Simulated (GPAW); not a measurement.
# Rh (Fm-3m) in GPAW: further runs, part 2 of 2

GPAW 26.7.0.

### 5 Relaxation of cell and atoms, revPBE

Input file run.py:

```python
from ase import Atoms
from ase.filters import FrechetCellFilter
from ase.io import write
from ase.optimize import LBFGS
from gpaw import GPAW, PW

atoms = Atoms(['Rh'],
              cell=[[0.0, 1.89785, 1.89785],
                    [1.89785, 0.0, 1.89785],
                    [1.89785, 1.89785, 0.0]],
              scaled_positions=[[0.0, 0.0, 0.0]],
              pbc=True)

calc = GPAW(mode=PW(600),
            xc='revPBE',
            kpts={'size': (12, 12, 12), 'gamma': True},
            occupations={'name': 'fermi-dirac', 'width': 0.05},
            nbands=16,
            convergence={'density': 1e-05, 'forces': 0.0001},
            maxiter=150,
            txt='gpaw.txt')
atoms.calc = calc
opt = LBFGS(FrechetCellFilter(atoms), trajectory='relax.traj', logfile='-')
done = opt.run(fmax=0.02, steps=40)
calc.write('gs.gpw')
write('result.traj', atoms)
print('Converged:', done)
print('Cell:', atoms.cell.cellpar().round(4))
print('Volume:', round(atoms.get_volume(), 4))
print(atoms.get_scaled_positions().round(5))
```

Potentials or basis: the program's PAW data sets (release 1.2.1) made for this functional, pw.

Started as:

```console
$ OMP_NUM_THREADS=1 python run.py
```

gpaw.txt:

```text
__  _  _
 | _ |_)|_||  |
 |__||  | ||/\| - 26.7.0

Input parameters:
  mode=PW(ecut=600.0),
  convergence={'density': 1e-05, 'forces': 0.0001},
  kpts=MonkhorstPack(size=(12, 12, 12), gamma=True),
  maxiter=150,
  nbands=16,
  occupations=Occupations(name='fermi-dirac', width=0.05),
  xc=XC(name='revPBE')

Diagonalizing LCAO Hamiltonian
Converting LCAO to pw mode

       Rh

Atoms  # Å, Bohr magnetons
|   | symbol |        x |        y |        z |    initial magnetic moments |
|---|--------|----------|----------|----------|-----------------------------|
| 0 |     Rh | 0.000000 | 0.000000 | 0.000000 | ( 0.0000,  0.0000,  0.0000) |

Unit cell  # Å
| periodic |        x |        y |        z |  lengths |    angles |
|----------|----------|----------|----------|----------|-----------|
|      yes | 0.000000 | 1.897850 | 1.897850 | 2.683965 | 60.000000 |
|      yes | 1.897850 | 0.000000 | 1.897850 | 2.683965 | 60.000000 |
|      yes | 1.897850 | 1.897850 | 0.000000 | 2.683965 | 60.000000 |

Number of symmetries: 48
Symmetry operations  # r_c * U_cc + t_c -> r_c
|    | kind |            matrix            |
|----|------|------------------------------|
|  0 |  σ   |  1, 0, 0,  1, 0,-1,  1,-1, 0 |
|  1 |  C2  |  1, 0, 0,  1,-1, 0,  1, 0,-1 |
|  2 |  E   |  1, 0, 0,  0, 1, 0,  0, 0, 1 |
|  3 |  σ   |  1, 0, 0,  0, 0, 1,  0, 1, 0 |
|  4 |  C4  |  1, 0,-1,  1, 0, 0,  1,-1, 0 |
|  5 |  S6  |  1, 0,-1,  1,-1, 0,  1, 0, 0 |
|  6 |  σ   |  1, 0,-1,  0, 1,-1,  0, 0,-1 |
|  7 |  C3  |  1, 0,-1,  0, 0,-1,  0, 1,-1 |
|  8 |  S6  |  1,-1, 0,  1, 0, 0,  1, 0,-1 |
|  9 |  C4  |  1,-1, 0,  1, 0,-1,  1, 0, 0 |
| 10 |  C3  |  1,-1, 0,  0,-1, 1,  0,-1, 0 |
| 11 |  σ   |  1,-1, 0,  0,-1, 0,  0,-1, 1 |
| 12 |  σ   |  0, 1, 0,  1, 0, 0,  0, 0, 1 |
| 13 |  C4  |  0, 1, 0,  0, 1,-1, -1, 1, 0 |
| 14 |  C3  |  0, 1, 0,  0, 0, 1,  1, 0, 0 |
| 15 |  S6  |  0, 1, 0, -1, 1, 0,  0, 1,-1 |
| 16 |  C2  |  0, 1,-1,  1, 0,-1,  0, 0,-1 |
[... 17 lines left out ...]
| 34 |  S4  |  0,-1, 0,  0,-1, 1,  1,-1, 0 |
| 35 |  C2  |  0,-1, 0, -1, 0, 0,  0, 0,-1 |
| 36 |  C2  | -1, 1, 0,  0, 1, 0,  0, 1,-1 |
| 37 |  S6  | -1, 1, 0,  0, 1,-1,  0, 1, 0 |
| 38 |  S4  | -1, 1, 0, -1, 0, 1, -1, 0, 0 |
| 39 |  C3  | -1, 1, 0, -1, 0, 0, -1, 0, 1 |
| 40 |  S6  | -1, 0, 1,  0, 0, 1,  0,-1, 1 |
| 41 |  C2  | -1, 0, 1,  0,-1, 1,  0, 0, 1 |
| 42 |  C3  | -1, 0, 1, -1, 1, 0, -1, 0, 0 |
| 43 |  S4  | -1, 0, 1, -1, 0, 0, -1, 1, 0 |
| 44 |  C2  | -1, 0, 0,  0, 0,-1,  0,-1, 0 |
| 45 |  i   | -1, 0, 0,  0,-1, 0,  0, 0,-1 |
| 46 |  σ   | -1, 0, 0, -1, 1, 0, -1, 0, 1 |
| 47 |  C2  | -1, 0, 0, -1, 0, 1, -1, 1, 0 |

BZ-sampling:
  Number of BZ points: 1728
  Number of IBZ points: 72

  Monkhorst-Pack size: [12, 12, 12]
  Monkhorst-Pack shift: [0.041666666666666664, 0.041666666666666664, 0.041666666666666664]

K-points  # in reciprocal-cell coordinates
|     |                                coordinates |     weight |
|-----|--------------------------------------------|------------|
|   0 | ( -0.00000000,  -0.00000000,  -0.00000000) | 0.00057870 |
|   1 | (  0.08333333,   0.08333333,  -0.00000000) | 0.00347222 |
|   2 | (  0.08333333,   0.08333333,   0.08333333) | 0.00462963 |
|   3 | (  0.16666667,   0.08333333,   0.08333333) | 0.00694444 |
|   4 | (  0.16666667,   0.16666667,  -0.00000000) | 0.00347222 |
|   5 | (  0.16666667,   0.16666667,   0.08333333) | 0.01388889 |
|   6 | (  0.16666667,   0.16666667,   0.16666667) | 0.00462963 |
|   7 | (  0.25000000,   0.16666667,   0.08333333) | 0.01388889 |
|   8 | (  0.25000000,   0.16666667,   0.16666667) | 0.01388889 |
|   9 | (  0.25000000,   0.25000000,  -0.00000000) | 0.00347222 |
| ... |                                            |            |
|  71 | (  0.50000000,   0.50000000,   0.50000000) | 0.00231481 |

Plane wave coefficients: 471
Cutoff: 600.0 eV

Spin-components: 1 (collinear spins)
Bands:           16
Projectors:      6
Spin-degeneracy: 2
Datatype:        complex128

Parallelization:
  kpt:    1
  domain: 1
  band:   1

Density:
  Valence electrons: 15.0
  Components: 1
[... 194 lines left out ...]
| 39 |  C3  | -1, 1, 0, -1, 0, 0, -1, 0, 1 |
| 40 |  S6  | -1, 0, 1,  0, 0, 1,  0,-1, 1 |
| 41 |  C2  | -1, 0, 1,  0,-1, 1,  0, 0, 1 |
| 42 |  C3  | -1, 0, 1, -1, 1, 0, -1, 0, 0 |
| 43 |  S4  | -1, 0, 1, -1, 0, 0, -1, 1, 0 |
| 44 |  C2  | -1, 0, 0,  0, 0,-1,  0,-1, 0 |
| 45 |  i   | -1, 0, 0,  0,-1, 0,  0, 0,-1 |
| 46 |  σ   | -1, 0, 0, -1, 1, 0, -1, 0, 1 |
| 47 |  C2  | -1, 0, 0, -1, 0, 1, -1, 1, 0 |

BZ-sampling:
  Number of BZ points: 1728
  Number of IBZ points: 72

  Monkhorst-Pack size: [12, 12, 12]
  Monkhorst-Pack shift: [0.041666666666666664, 0.041666666666666664, 0.041666666666666664]

K-points  # in reciprocal-cell coordinates
|     |                                coordinates |     weight |
|-----|--------------------------------------------|------------|
|   0 | ( -0.00000000,  -0.00000000,  -0.00000000) | 0.00057870 |
|   1 | (  0.08333333,   0.08333333,  -0.00000000) | 0.00347222 |
|   2 | (  0.08333333,   0.08333333,   0.08333333) | 0.00462963 |
|   3 | (  0.16666667,   0.08333333,   0.08333333) | 0.00694444 |
|   4 | (  0.16666667,   0.16666667,  -0.00000000) | 0.00347222 |
|   5 | (  0.16666667,   0.16666667,   0.08333333) | 0.01388889 |
|   6 | (  0.16666667,   0.16666667,   0.16666667) | 0.00462963 |
|   7 | (  0.25000000,   0.16666667,   0.08333333) | 0.01388889 |
|   8 | (  0.25000000,   0.16666667,   0.16666667) | 0.01388889 |
|   9 | (  0.25000000,   0.25000000,  -0.00000000) | 0.00347222 |
| ... |                                            |            |
|  71 | (  0.50000000,   0.50000000,   0.50000000) | 0.00231481 |

Plane wave coefficients: 531
Cutoff: 600.0 eV

Spin-components: 1 (collinear spins)
Bands:           16
Projectors:      6
Spin-degeneracy: 2
Datatype:        complex128

Parallelization:
  kpt:    1
  domain: 1
  band:   1

Density:
  Valence electrons: 15.0
  Components: 1
  Grid points: [16 16 16]
  Charge: 0.0  # |e|

Potential:
  Grid points: [16 16 16]

species:
  Rh:
    name:    Rhodium
    Z:       45.0
    valence: 15
    core:    30
    charge:  0.0  # [|e|]
    compensation charges:
      type: gauss
      rc: 0.38  # [Å]
      lmax: 2
    cutoffs:
      filter: 2.48  # [Å]
      core: 2.35  # [Å]
    projectors
    | kind |    occ | energy [eV] | rcut [Å] |
    |------|--------|-------------|----------|
    |   5s |  1.000 |      -4.191 |    1.270 |
    |   4p |  6.000 |     -50.370 |    1.381 |
    |   5p |  0.000 |      -0.820 |    1.381 |
    |   4d |  8.000 |      -5.881 |    1.244 |
    |    s |        |      23.021 |    1.270 |
    |    d |        |      21.330 |    1.244 |

    Using partial waves for Rh as LCAO basis

Reference energy: -130140.478630  # eV

eigensolver:
  PPCG
  Converge bands: occupied
  niter=2

density mixing:
  MSR1-Mixer
  Pratt-step length: 0.05
  Maximum mixing coefficient: 0.75
  Old densities: 10
  SVD Regularization: 0.005
  Good broyden scale: 1.0
  Trust region scale: 1.0
  Backstep threshold: 4.0
  History deletion threshold: 6.0
  Fourier metric: weight=20.0, sigma=0.015

occupation numbers:
  Fermi-Dirac:
    width: 0.0500  # eV

poisson solver:
  ecut: 4800.0  # eV

xc functional:
  name: revPBE with 2 nearest neighbor stencil

convergence criteria:
- Maximum integral of absolute [dens]ity change: 1e-05 electrons / valence electron
- Maximum change in the atomic [forces] across last 2 cycles: 0.0001 eV/Ang OR
Maximum error relative to the maximum force is below inf
- Maximum [total energy] change in last 3 cyles: 0.0005 eV / valence electron
- Maximum integral of absolute [eigenst]ate change: 4e-08 eV^2 / valence electron
maximum number of iterations: 150

SCF iterations
|iter     | |      energy | eigst |  dens |force |
|---------|-|-------------|-------|-------|------|
|iter:   1| |   -6.875699 | -0.91 |       |      |
|iter:   2| |   -6.857293 | -4.23 | -1.52 |      |
|iter:   3| |   -6.804957 | -3.11 | -1.58 |      |
|iter:   4| |   -6.806718 | -4.18 | -2.44 |      |
|iter:   5| |   -6.807922c| -3.90 | -2.71 |      |
|iter:   6| |   -6.807925c| -6.39 | -3.66 |      |
|iter:   7| |   -6.807923c| -6.83 | -3.96 |      |
|iter:   8| |   -6.807923c| -8.05c| -5.65c|      |
|iter:   9| |   -6.807923c| -8.83c| -5.82c|-23.54c|

Converged in 9 steps
Energy contributions relative to reference atoms: (reference = -130140.478630)

Energy contributions:
  Kinetic:          -6.503540
  Coulomb:           3.400967
  Zero:             -0.017321
  External:          0.000000
  Xc:               -3.683265
  Entropy:          -0.009529
  Spinorbit:         0.000000
  ----------------------------
  Free energy:      -6.812688
  Extrapolated:     -6.807923

dipole moment: (-11.631245, -11.631245, -11.631245)  # |e|*Ang

Fermi level: 11.131
Eigenvalues  # (at kpt = [-0.000, -0.000, -0.000])
| band index |      eig [eV] | occ [0-2] |
|------------|---------------|-----------|
|          0 |       -35.202 |     2.000 |
|          1 |       -35.202 |     2.000 |
|          2 |       -35.202 |     2.000 |
|          3 |         3.524 |     2.000 |
|          4 |         8.250 |     2.000 |
|          5 |         8.250 |     2.000 |
[... 8 lines left out ...]
|         14 |        42.276 |     0.000 |
|         15 |        42.276 |     0.000 |

No gap
No difference between direct/indirect transitions

Stress tensor  # eV/Ang^3
|         x |         y |         z |
|-----------|-----------|-----------|
| -0.000363 | -0.000000 | -0.000000 |
| -0.000000 | -0.000363 |  0.000000 |
| -0.000000 |  0.000000 | -0.000363 |

Forces  # eV/Ang
|       x |        y |       z |
|---------|----------|---------|
| 0.00000 | -0.00000 | 0.00000 |  # Rh   0

# Writing to gs.gpw (mode='')
```

Results:

```
Free energy                            : -6.8127 eV
Relaxed volume                         : 14.34 Å³/atom
Relaxed cell                           : a = 2.727 Å, b = 2.727 Å, c = 2.727 Å, α = 60.00°, β = 60.00°, γ = 60.00°
Space group after relaxing (to 0.05 Å) : Fm-3m (No. 225)
Energy gained by relaxing              : 25.7 meV/atom
Ionic steps                            : 2
Pressure after relaxing                : 0.1 GPa
Band gap on the k mesh                 : none (metal or under the smearing width)
```

The path:
```tsv
step	energy change (eV)	largest force (eV/Å)	pressure (GPa)	volume (Å³)
1	0.0000	0.0000	13.09	13.67
2	-0.0257	0.0000	0.06	14.34
```

Final structure:
```xyz
1
Lattice="0.0000 1.9284 1.9284 1.9284 0.0000 1.9284 1.9284 1.9284 0.0000" Properties=species:S:1:pos:R:3 pbc="T T T"
Rh    0.0000    0.0000    0.0000
```

Caveat: the real-space grid changes only in steps as the cell moves. Zero-point motion and thermal expansion aren't in these numbers.

### 6 The runs side by side

```tsv
level	potentials or basis	optimizer	fmax	max steps	gap on the mesh (eV)	pressure (GPa)	relaxed volume (Å³/atom)
LDA	the program's PAW data sets (release 1.2.1) made for this functional, pw	BFGS	0.02 eV/Å	100	none	0.0	13.28
PBEsol	PAW data sets generated in the run's folder for this functional, pw	LBFGS	0.02 eV/Å	60	none	0.1	13.60
RPBE	the program's PAW data sets (release 1.2.1) made for this functional, pw	BFGS	0.05 eV/Å	100	none	0.2	14.42
revPBE	the program's PAW data sets (release 1.2.1) made for this functional, pw	LBFGS	0.02 eV/Å	40	none	0.1	14.34
```

Alike in all rows: task relaxation of cell and atoms; no spin polarisation; cell relaxed; k mesh 12 × 12 × 12; cutoff (eV) 600; smearing fermi-dirac 0.05 eV.

Caveats: the real-space grid changes only in steps as the cell moves.

Absolute energies hang on the potentials; compare differences alone.
